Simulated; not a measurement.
**Electric field gradients in ScF₃**

```
Sc F
1.0
     4.01245    0.00000    0.00000
     0.00000    4.01245    0.00000
     0.00000    0.00000    4.01245
Sc F
1 3
Direct
  0.00000 0.00000 0.00000
  0.50000 0.00000 0.00000
  0.00000 0.50000 0.00000
  0.00000 0.00000 0.50000
```

Atoms are numbered in the order listed.

The cell is a measured one (Crystallography Open Database entry 4127282); the temperature and pressure of the measurement aren't taken into account, and nothing was relaxed.

Levels of theory: DFT, PBE, all-electron PAW with datasets made for the crystal, scalar-relativistic; DFT, PBE, PAW with the program's default frozen-core files, scalar-relativistic.

For the crystal-made all-electron datasets (AE datasets): a Γ-centred 6×6×6 k mesh, Fermi–Dirac smearing of 0.02 eV, cutoff 400 eV (chosen by the program for this cell), no spin polarisation. PAW takes a cutoff of 420 eV at this cell. The runs share mesh, smearing and spin set-up.

Vzz is the principal value of largest size of the traceless field-gradient tensor, in 10²¹ V/m², and η = (Vxx − Vyy)/Vzz with |Vzz| ≥ |Vyy| ≥ |Vxx|.

```json
{"site": "Sc1", "site symmetry": "m-3m", "Vzz (η), AE datasets": "0 (under 0.004)", "Vzz (η), PAW": "0 (under 0.004)"}
{"site": "F2", "site symmetry": "4/mm.m", "Vzz (η), AE datasets": "5.83 (η = 0.00)", "Vzz (η), PAW": "5.89 (η = 0.00)"}
```

The Cartesian tensor at F2 from AE datasets, in 10²¹ V/m²:

```
 5.83  0.00  0.00
 0.00 -2.92  0.00
 0.00  0.00 -2.92
```

Time and hardware: of two timed runs behind this (inputs of 4 atoms), the shorter took 19 s of wall time and the longer 26 s, on one thread of Arm Neoverse V1. Launch command: `dft run input.yaml --threads 1 --pin off --max-ram 4096MiB --backend cpu --events-out ev --progress --plain --runs-dir out`. The hosts were shared with other jobs. The program was a development build.
